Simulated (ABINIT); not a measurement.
# HgTe (P3_121) in ABINIT: further runs

One crystal, HgTe, is run at these levels: PBE, LDA, PBEsol; tasks: relaxation of cell and atoms.

All numbers are computed with ABINIT 10.8.3 (patched build); they aren't measurements. Logs are shortened: lines on timing, memory, paths and dates and some standing lists are left out, and cuts for length are marked. The log counts tension as positive stress, the text compression.

## 1. Starting point

The structure is trigonal, space group P3_121 (No. 152). Conventional cell: a = 4.655 Å, b = 4.655 Å, c = 10.423 Å, α = 90.00°, β = 90.00°, γ = 120.00°. Hg (site symmetry 2) is surrounded by 2 Te at 2.72 Å. Te (site symmetry 2) has 2 Hg at 2.72 Å as nearest neighbours.

Measurements of this composition are mostly on another form, of space group No. 216.

## 2. Relaxation of cell and atoms, PBE

run.abi

```
# Pseudopotentials
pp_dirpath "./"
pseudos "Hg.GGA_PBE-JTH.xml, Te.GGA_PBE-JTH.xml"

# Structure
acell 8.7975018683 8.7975018683 19.6969718749
rprim
     1.0000000000     0.0000000000     0.0000000000
    -0.5000000000     0.8660254038     0.0000000000
     0.0000000000     0.0000000000     1.0000000000
ntypat 2
znucl 80 52
natom 6
typat 1 1 1 2 2 2
xred
     0.6838584700     0.0000000000     0.3333333333
     0.0000000000     0.6838584700     0.6666666667
     0.3161415300     0.3161415300     0.0000000000
     0.5144290500     0.0000000000     0.8333333333
     0.0000000000     0.5144290500     0.1666666667
     0.4855709500     0.4855709500     0.5000000000
chkprim 0
chksymtnons 0
tolsym 1.0e-6

# Plane-wave basis
ecut 23.0
pawecutdg 45.0
pawxcdev 0

# k points
kptopt 1
ngkpt 5 5 2
nshiftk 1
shiftk 0.0 0.0 0.0

# Exchange and correlation
ixc 11

# Bands and occupations
nband 33
occopt 3
tsmear 0.00183747

# SCF cycle
nstep 100
tolvrs 1.0e-9

# Output
iomode 3
prtwf 0
prtden 0
prteig 0
prtebands 0
enunit 1

# Relaxation
ionmov 2
ntime 60
tolmxf 0.0001
optcell 2
dilatmx 1.08
ecutsm 0.5
```

Potentials or basis: JTH PAW PBE v2.0.

The run is started by

```sh
$ mpirun --bind-to none -np 4 abinit run.abi > log 2>&1
```

run.abo:

```text
.Version 10.8.3 of ABINIT
 Symmetries : space group P3_1 2 1 (#152); Bravais hP (primitive hexag.)
================================================================================
 Values of the parameters that define the memory need of the present run
     intxc =       0    ionmov =       2      iscf =      17    lmnmax =      18
     lnmax =       6     mgfft =      96  mpssoang =       3    mqgrid =    6424
     natom =       6  nloc_mem =       2    nspden =       1   nspinor =       1
    nsppol =       1      nsym =       6    n1xccc =       1    ntypat =       2
    occopt =       3   xclevel =       2
       mpw =        8774          nfft =      194400          nkpt =          10
Pmy_natom=         2
 PAW method is used; the additional fine FFT grid is defined by:
   mgfftf=       135    nfftf =    486000
================================================================================
================================================================================

--------------------------------------------------------------------------------
------------- Echo of variables that govern the present computation ------------
--------------------------------------------------------------------------------
 -outvars: echo values of preprocessed input variables --------
            acell      8.7975018683E+00  8.7975018683E+00  1.9696971875E+01 Bohr
              amu      2.00590000E+02  1.27600000E+02
          chkprim           0
      chksymtnons           0
          dilatmx      1.08000000E+00
             ecut      2.30000000E+01 Hartree
           ecutsm      5.00000000E-01 Hartree
           enunit           1
           ionmov           2
              ixc          11
         kptrlatt        5    0    0      0    5    0      0    0    2
          kptrlen      3.93939437E+01
            natom           6
            nband          33
            ngfft          45      45      96
          ngfftdg          60      60     135
             nkpt          10
            nstep         100
             nsym           6
            ntime          60
           ntypat           2
           occopt           3
          optcell           2
        pawecutdg      4.50000000E+01 Hartree
         pawxcdev           0
           prtden           0
        prtebands           0
           prteig           0
            prtwf           0
            rprim      1.0000000000E+00  0.0000000000E+00  0.0000000000E+00
                      -5.0000000000E-01  8.6602540380E-01  0.0000000000E+00
                       0.0000000000E+00  0.0000000000E+00  1.0000000000E+00
          spgroup         152
           tolmxf      1.00000000E-04
           tolsym      1.00000000E-06
           tolvrs      1.00000000E-09
           tsmear      1.83747000E-03 Hartree
            typat      1  1  1  2  2  2
           useylm           1
           xangst      3.1836603649E+00  1.4920387664E-16  3.4743962110E+00
                      -1.5918301824E+00  2.7571307530E+00  6.9487924219E+00
                       7.3588856679E-01  1.2745963864E+00  1.9286773350E-16
                       2.3948922896E+00  1.4920387664E-16  8.6859905274E+00
                      -1.1974461448E+00  2.0740375622E+00  1.7371981055E+00
                       1.1302726044E+00  1.9576895772E+00  5.2115943165E+00
            xcart      6.0162461675E+00  2.8195446377E-16  6.5656572916E+00
                      -3.0081230837E+00  5.2102220166E+00  1.3131314583E+01
                       1.3906278504E+00  2.4086380914E+00  3.6446719485E-16
                       4.5256905285E+00  2.8195446377E-16  1.6414143229E+01
                      -2.2628452642E+00  3.9193629674E+00  3.2828286458E+00
                       2.1359056699E+00  3.6994971405E+00  9.8484859375E+00
             xred      6.8385847000E-01  3.7007434154E-17  3.3333333333E-01
                       9.6915343572E-18  6.8385847000E-01  6.6666666667E-01
                       3.1614153000E-01  3.1614153000E-01  1.8503717077E-17
                       5.1442905000E-01  3.7007434154E-17  8.3333333333E-01
                       9.6915343572E-18  5.1442905000E-01  1.6666666667E-01
                       4.8557095000E-01  4.8557095000E-01  5.0000000000E-01
            znucl       80.00000   52.00000

================================================================================

 chkinp: Checking input parameters for consistency.

================================================================================
== DATASET  1 ==================================================================

--- !DatasetInfo
iteration_state: {dtset: 1, }
[... 1371 lines left out ...]
       0.000000000000      0.514170181988      0.166666666667
       0.485829818012      0.485829818012      0.500000000000
 rms dE/dt=  3.8010E-04; max dE/dt=  4.1925E-04; dE/dt below (all hartree)
    1      -0.000838502022      0.000419251011      0.000000000000
[... 21 lines left out ...]
 frms,max,avg= 4.2471535E-05 9.3691393E-05   0.000E+00  0.000E+00  0.000E+00 h/b

 cartesian forces (eV/Angstrom) at end:
    1      0.00481780515076    -0.00000000000000    -0.00000000000000
    2     -0.00240890257538     0.00417234165097     0.00000000000000
    3     -0.00240890257538    -0.00417234165097     0.00000000000000
    4      0.00232534127057     0.00000000000000     0.00000000000000
    5     -0.00116267063528     0.00201380461274     0.00000000000000
    6     -0.00116267063528    -0.00201380461274     0.00000000000000
 frms,max,avg= 2.1839741E-03 4.8178052E-03   0.000E+00  0.000E+00  0.000E+00 e/A
 length scales=  8.949616320721  8.949616320841 19.696483376561 bohr
              =  4.735933000038  4.735933000102 10.422930130735 angstroms
 Fermi (or HOMO) energy (eV) =  -2.67574   Average Vxc (eV)=  -8.77415
 Eigenvalues (   eV  ) for nkpt=  10  k points:
 kpt#   1, nband= 33, wtk=  0.02000, kpt=  0.0000  0.0000  0.0000 (reduced coord)
 -14.62964  -13.83190  -13.83190  -10.08567  -10.08567   -9.81246   -9.79266   -9.79266
  -9.66253   -9.59012   -9.58898   -9.58898   -9.41025   -9.41025   -9.38302   -9.35075
  -9.35075   -9.32778   -7.30086   -7.30086   -4.86198   -4.60391   -4.16372   -4.16372
  -3.15946   -3.15946   -3.10350   -2.39208   -0.87512   -0.87512    0.13234    0.13234
   0.97664
 prteigrs : prtvol=0 or 1, do not print more k-points.

--- !EnergyTerms
iteration_state     : {dtset: 1, itime: 10, icycle: 1, }
comment             : Components of total free energy in Hartree
kinetic             :  3.80468076196768E+01
hartree             :  3.60285946963033E+01
xc                  : -2.17921800635281E+01
Ewald energy        : -1.18625194534497E+02
psp_core            :  1.81342525491702E+01
local_psp           : -1.00313290647498E+02
PAW spherical_terms : -3.12588598228170E+00
internal            : -1.51646896362654E+02
'-kT*entropy'       : -3.57371817943755E-06
total_energy        : -1.51646899936372E+02
total_energy_eV     : -4.12652236717426E+03
...

--- !EnergyTermsDC
iteration_state     : {dtset: 1, itime: 10, icycle: 1, }
comment             : '"Double-counting" decomposition of free energy'
band_energy         : -1.71766042150774E+01
Ewald energy        : -1.18625194534497E+02
psp_core            :  1.81342525491702E+01
xc_dc               : -3.71474048852985E+01
PAW spherical_terms :  3.16802587459332E+00
internal            : -1.51646925211109E+02
'-kT*entropy'       : -3.57371817943755E-06
total_energy_dc     : -1.51646928784827E+02
total_energy_dc_eV  : -4.12652315218070E+03
...

--- !EnergyTermsWithPAWCore
iteration_state     : {dtset: 1, itime: 10, icycle: 1, }
comment             : 'Components of total free energy, including PAW core contributions'
Total energy        : -7.92519681683285E+04
Total energy DC     : -7.92519681971770E+04
Total energy (eV)   : -2.15655591658258E+06
Total energy DC (eV): -2.15655591736759E+06
...

 rms coord change=  1.0443E-03   atom, delta coord (reduced):
     1       -0.002200168242     -0.000000000000      0.000000000000
     2       -0.000000000000     -0.002200168242      0.000000000000
     3        0.002200168242      0.002200168242     -0.000000000000
     4       -0.000258868012     -0.000000000000      0.000000000000
     5        0.000000000000     -0.000258868012      0.000000000000
     6        0.000258868012      0.000258868012      0.000000000000

 Cartesian components of stress tensor (hartree/bohr^3)
  sigma(1 1)=  1.32728445E-07  sigma(3 2)=  0.00000000E+00
  sigma(2 2)=  1.32727968E-07  sigma(3 1)=  0.00000000E+00
  sigma(3 3)=  7.06930197E-07  sigma(2 1)=  0.00000000E+00

-Cartesian components of stress tensor (GPa)         [Pressure= -9.5362E-03 GPa]
- sigma(1 1)=  3.90500566E-03  sigma(3 2)=  0.00000000E+00
- sigma(2 2)=  3.90499163E-03  sigma(3 1)=  0.00000000E+00
- sigma(3 3)=  2.07986045E-02  sigma(2 1)=  0.00000000E+00

== END DATASET(S) ==============================================================
================================================================================

 -outvars: echo values of variables after computation  --------
            acell      8.9496163207E+00  8.9496163208E+00  1.9696483377E+01 Bohr
           etotal     -1.5164692878E+02
            fcart      9.3691393286E-05 -4.2393955156E-21 -1.5055986809E-25
                      -4.6845696643E-05  8.1139126700E-05  2.2237656062E-26
                      -4.6845696643E-05 -8.1139126700E-05  2.2237656062E-26
                       4.5220687987E-05  3.2041331066E-21  6.1609243845E-26
                      -2.2610343993E-05  3.9162264573E-05  2.2237656062E-26
                      -2.2610343993E-05 -3.9162264573E-05  2.2237656062E-26
            rprim      1.0000000000E+00  0.0000000000E+00  0.0000000000E+00
                      -4.9999999999E-01  8.6602540379E-01  0.0000000000E+00
                       0.0000000000E+00  0.0000000000E+00  1.0000000000E+00
           strten      1.3272844467E-07  1.3272796766E-07  7.0693019667E-07
                       0.0000000000E+00  0.0000000000E+00  0.0000000000E+00
           xangst      3.2282880460E+00  5.0632345059E-17  3.4743100436E+00
                      -1.6141440230E+00  2.7957794587E+00  6.9486200872E+00
                       7.5382247700E-01  1.3056588301E+00 -9.6187986522E-17
                       2.4350755325E+00  5.0703389212E-17  8.6857751089E+00
                      -1.2175377663E+00  2.1088372713E+00  1.7371550218E+00
                       1.1504287338E+00  1.9926010174E+00  5.2114650654E+00
             xred      6.8165830176E-01  1.2345021793E-17  3.3333333333E-01
                      -2.1172285057E-16  6.8165830176E-01  6.6666666667E-01
                       3.1834169824E-01  3.1834169824E-01 -9.2284976792E-18
                       5.1417018199E-01  1.2362343559E-17  8.3333333333E-01
                       1.3698927833E-16  5.1417018199E-01  1.6666666667E-01
                       4.8582981801E-01  4.8582981801E-01  5.0000000000E-01
 Calculation completed.
```

Wall time 8.2 min (4 MPI ranks of Arm Neoverse V2, shared host); peak memory 1.1 GiB.

What came out:

```yaml
Free_energy: -4126.5232 eV
Relaxed_volume: 33.74 Å³/atom
Relaxed_cell: a = 4.736 Å, b = 4.736 Å, c = 10.423 Å, α = 90.00°, β = 90.00°, γ = 120.00°
Space_group_after_relaxing_to_0.05_Å: P3_121 (No. 152)
Energy_gained_by_relaxing: 4.5 meV/atom
Ionic_steps: 10
Pressure_after_relaxing: 0.0 GPa
Largest_force_after_relaxing: 0.005 eV/Å
Band_gap_on_the_k_mesh: 0.58 eV, indirect (least direct gap 0.71 eV)
Valence_electrons_inside_the_program's_atomic_spheres: Hg 9.93; Te 3.09
```

Forces on the atoms (eV/Å):
```
Hg   0.005  0.000  0.000
Hg  -0.002  0.004  0.000
Hg  -0.002 -0.004  0.000
Te   0.002  0.000  0.000
Te  -0.001  0.002  0.000
Te  -0.001 -0.002  0.000
```

Step by step:
| step | energy change (eV) | largest force (eV/Å) | pressure (GPa) | volume (Å³) |
| --- | --- | --- | --- | --- |
| 1 | 0.0000 | 0.2110 | 1.30 | 195.64 |
| 2 | -0.0070 | 0.1720 | 1.09 | 196.41 |
| 3 | -0.0242 | 0.0176 | 0.08 | 200.48 |
| 4 | -0.0244 | 0.0268 | 0.03 | 200.73 |
| 5 | -0.0246 | 0.0353 | -0.02 | 201.05 |
| 6 | -0.0251 | 0.0435 | -0.10 | 201.61 |
| 7 | -0.0259 | 0.0425 | -0.15 | 202.28 |
| 8 | -0.0266 | 0.0247 | -0.12 | 202.73 |
| 9 | -0.0269 | 0.0054 | -0.05 | 202.64 |
| 10 | -0.0269 | 0.0048 | -0.01 | 202.46 |

Final structure:
```
CELL_PARAMETERS angstrom
4.73593 0.00000 0.00000
-2.36797 4.10144 0.00000
0.00000 0.00000 10.42293
ATOMIC_POSITIONS crystal
Hg 0.68166 0.00000 0.33333
Hg 0.00000 0.68166 0.66667
Hg 0.31834 0.31834 0.00000
Te 0.51417 0.00000 0.83333
Te 0.00000 0.51417 0.16667
Te 0.48583 0.48583 0.50000
```

Caveat: spin-orbit coupling is left out, which moves the levels of the heavy elements; an odd mesh through Γ misses points on the zone boundary, where band edges often lie.

## 3. Relaxation of cell and atoms, LDA

Changes to run.abi since step 2:

```diff
@@ -28,3 +28,2 @@
 pawecutdg 45.0
-pawxcdev 0
 
@@ -37,3 +36,3 @@
 # Exchange and correlation
-ixc 11
+ixc 7
```

Potentials or basis: JTH PAW PBE v2.0.

The run is started by

```sh
$ mpirun --bind-to none -np 4 abinit run.abi > log 2>&1
```

It took 17 min on 4 MPI ranks of Arm Neoverse V2, shared host; peak memory 0.96 GiB.

It converged, with:

```
Free energy                                           : -4148.7897 eV
Relaxed volume                                        : 28.67 Å³/atom
Relaxed cell                                          : a = 4.441 Å, b = 4.441 Å, c = 10.074 Å, α = 90.00°, β = 90.00°, γ = 120.00°
Space group after relaxing (to 0.05 Å)                : P3_121 (No. 152)
Energy gained by relaxing                             : 44.7 meV/atom
Ionic steps                                           : 22
Pressure after relaxing                               : 0.0 GPa
Band gap on the k mesh                                : 0.40 eV, indirect (least direct gap 0.58 eV)
Valence electrons inside the program's atomic spheres : Hg 9.97; Te 3.12
```

The path:
| step | energy change (eV) | largest force (eV/Å) | pressure (GPa) | volume (Å³) |
| --- | --- | --- | --- | --- |
| 1 | 0.0000 | 0.0328 | -2.86 | 195.64 |
| 2 | -0.0288 | 0.0378 | -2.52 | 193.93 |
| 3 | -0.1173 | 0.4884 | 0.36 | 182.18 |
| 4 | -0.1241 | 0.4244 | 0.02 | 183.03 |
| 5 | -0.1476 | 0.2673 | -0.61 | 183.59 |
| 6 | -0.1875 | 0.1079 | -1.10 | 181.61 |
| 7 | -0.2281 | 0.1346 | -0.88 | 176.20 |
| 8 | -0.2402 | 0.1377 | -0.21 | 171.74 |
| 9 | -0.2414 | 0.1358 | -0.05 | 171.34 |
| 10 | -0.2435 | 0.1291 | 0.24 | 170.93 |
| 11 | -0.2453 | 0.1220 | 0.37 | 170.80 |
| 12 | -0.2512 | 0.0971 | 0.59 | 170.52 |
| 13 | -0.2583 | 0.0924 | 0.64 | 170.44 |
| 14 | -0.2630 | 0.0594 | 0.34 | 171.10 |
| 15 | -0.2645 | 0.0185 | 0.08 | 171.56 |
| 16 | -0.2648 | 0.0183 | -0.01 | 171.70 |
| 17 | -0.2650 | 0.0190 | -0.07 | 171.76 |
| 18 | -0.2656 | 0.0258 | -0.13 | 171.84 |
| 19 | -0.2665 | 0.0355 | -0.17 | 171.93 |
| 20 | -0.2674 | 0.0308 | -0.14 | 172.04 |
| 21 | -0.2678 | 0.0123 | -0.06 | 172.08 |
| 22 | -0.2679 | 0.0015 | -0.01 | 172.04 |

Final structure:
```
CELL_PARAMETERS angstrom
4.44078 0.00000 0.00000
-2.22039 3.84583 0.00000
0.00000 0.00000 10.07365
ATOMIC_POSITIONS crystal
Hg 0.64412 0.00000 0.33333
Hg 0.00000 0.64412 0.66667
Hg 0.35588 0.35588 0.00000
Te 0.55377 0.00000 0.83333
Te 0.00000 0.55377 0.16667
Te 0.44623 0.44623 0.50000
```

Levels at points of the mesh, in eV from the valence-band top:
```tsv
k point	band 24	band 25	band 26	band 27	band 28	band 29	band 30	band 31
(0.00, 0.00, 0.00)	-1.18	-0.21	-0.19	-0.19	0.40	2.11	2.11	3.43
(0.00, 0.00, 0.50)	-1.23	-0.17	-0.17	0.00	1.38	1.38	2.01	2.91
```

Caveat: the PAW data sets were made with another functional, which shifts forces and pressure a little; spin-orbit coupling is left out, which moves the levels of the heavy elements; an odd mesh through Γ misses points on the zone boundary, where band edges often lie.

## 4. Relaxation of cell and atoms, PBEsol

Changes to run.abi since step 3:

```diff
@@ -28,2 +28,3 @@
 pawecutdg 45.0
+pawxcdev 0
 
@@ -36,3 +37,3 @@
 # Exchange and correlation
-ixc 7
+ixc -116133
```

The run is started by

```sh
$ mpirun --bind-to none -np 4 abinit run.abi > log 2>&1
```

Run time: 18 min. Hardware: 4 MPI ranks of Arm Neoverse V2, shared host; peak memory 1.1 GiB.

It converged, with:

| Item | Value |
| --- | --- |
| Free energy | -4130.6353 eV |
| Relaxed volume | 29.91 Å³/atom |
| Relaxed cell | a = 4.515 Å, b = 4.515 Å, c = 10.166 Å, α = 90.00°, β = 90.00°, γ = 120.00° |
| Space group after relaxing (to 0.05 Å) | P3_121 (No. 152) |
| Energy gained by relaxing | 18.8 meV/atom |
| Ionic steps | 19 |
| Pressure after relaxing | 0.0 GPa |
| Band gap on the k mesh | 0.36 eV, indirect (least direct gap 0.56 eV) |
| Valence electrons inside the program's atomic spheres | Hg 9.94; Te 3.10 |

The path:
```csv
step,energy change (eV),largest force (eV/Å),pressure (GPa),volume (Å³)
1,0.0000,0.0663,-1.40,195.64
2,-0.0071,0.0920,-1.24,194.80
3,-0.0363,0.3106,0.25,187.74
4,-0.0392,0.2937,0.19,187.72
5,-0.0848,0.1048,-0.18,182.79
6,-0.0887,0.1156,-0.02,180.48
7,-0.0893,0.1165,0.01,179.97
8,-0.0914,0.1137,0.09,178.90
9,-0.0950,0.0990,0.17,177.68
10,-0.1009,0.0726,0.20,176.97
11,-0.1072,0.0545,0.12,177.41
12,-0.1098,0.0229,0.00,178.71
13,-0.1102,0.0184,0.00,179.18
14,-0.1103,0.0185,0.01,179.25
15,-0.1110,0.0204,0.06,179.43
16,-0.1118,0.0310,0.09,179.54
17,-0.1127,0.0265,0.08,179.57
18,-0.1130,0.0102,0.03,179.52
19,-0.1130,0.0012,0.00,179.49
```

Final structure:
```cif
data_structure
_symmetry_space_group_name_H-M 'P 1'
_symmetry_Int_Tables_number 1
_cell_length_a 4.5151
_cell_length_b 4.5151
_cell_length_c 10.1665
_cell_angle_alpha 90.000
_cell_angle_beta 90.000
_cell_angle_gamma 120.000
_cell_volume 179.49
loop_
_atom_site_label
_atom_site_type_symbol
_atom_site_fract_x
_atom_site_fract_y
_atom_site_fract_z
_atom_site_occupancy
Hg1 Hg 0.64598 0.00000 0.33333 1
Hg2 Hg 0.00000 0.64598 0.66667 1
Hg3 Hg 0.35402 0.35402 0.00000 1
Te1 Te 0.54478 0.00000 0.83333 1
Te2 Te 0.00000 0.54478 0.16667 1
Te3 Te 0.45522 0.45522 0.50000 1
```

Levels at points of the mesh, in eV from the valence-band top:
```csv
k point,band 24,band 25,band 26,band 27,band 28,band 29,band 30,band 31
"(0.00, 0.00, 0.00)",-1.19,-0.23,-0.23,-0.20,0.36,2.06,2.06,3.30
"(0.00, 0.00, 0.50)",-1.24,-0.25,-0.25,0.00,1.33,1.33,2.01,2.73
```

Caveat: the PAW data sets were made with another functional, which shifts forces and pressure a little; spin-orbit coupling is left out, which moves the levels of the heavy elements; an odd mesh through Γ misses points on the zone boundary, where band edges often lie.

## 5. Overview

```csv
level,gap on the mesh (eV),pressure (GPa),relaxed volume (Å³/atom)
PBE,0.58,0.0,33.74
LDA,0.40,0.0,28.67
PBEsol,0.36,0.0,29.91
```

Alike in all rows: task relaxation of cell and atoms; potentials or basis JTH PAW PBE v2.0; no spin polarisation; cell relaxed; k mesh 5 × 5 × 2; cutoff (eV) 626; smearing fermi-dirac 0.05 eV.

Caveats: spin-orbit coupling is left out, which moves the levels of the heavy elements; an odd mesh through Γ misses points on the zone boundary, where band edges often lie; the PAW data sets were made with another functional, which shifts forces and pressure a little (some runs).

Total energies depend on the potentials used, so only differences within one code and one set of settings carry meaning.
